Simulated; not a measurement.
**YSn3 under strains and displacements**

Method: DFT PBE, scalar-relativistic, plane waves, PAW.

Settings: cutoff 420 eV, Γ-centred mesh 10×10×10 on the computed 4-atom cell, Gaussian smearing of 0.10 eV; no spin polarisation.

Reference cell:

```
CELL_PARAMETERS angstrom
4.66600 0.00000 0.00000
0.00000 4.66600 0.00000
0.00000 0.00000 4.66600
ATOMIC_POSITIONS crystal
Y 0.00000 0.00000 0.00000
Sn 0.00000 0.50000 0.50000
Sn 0.50000 0.00000 0.50000
Sn 0.50000 0.50000 0.00000
```

Each variant moves atoms of this cell by the vectors given, if any (Å), and then applies a symmetric strain (tensor components, Cartesian axes). The reference cell isn't relaxed at this level. Energies are per atom at zero smearing, counted from the lowest variant. Pressure is positive in compression.

1. strain (xx yy zz yz xz xy, %) -0.07 -0.07 -0.07 0.00 0.00 0.00
2. strain (xx yy zz yz xz xy, %) 1.05 1.05 1.05 0.00 0.00 0.00
3. strain (xx yy zz yz xz xy, %) 0.32 0.32 0.32 0.00 0.00 0.00

```csv
result,ΔE (meV/atom),P (GPa)
A,0.0,0.41
B,3.8,1.75
C,7.8,2.52
```

Q: Which variant gave which result?

A: A is 2, B is 3, C is 1. The pressure falls as the cell grows: from the smallest volume to the largest the variants are 1, 3, 2.

Cost: 3 timed runs behind this (PBE single point; inputs of 4 atoms) took 8.9 to 12 s of wall time each, on one thread (processor not recorded). Launch command: `dft run input.yaml --threads 1 --pin off --max-ram 1331MiB --backend cpu --events-out ev --progress --plain --runs-dir out`. The program was a development build.
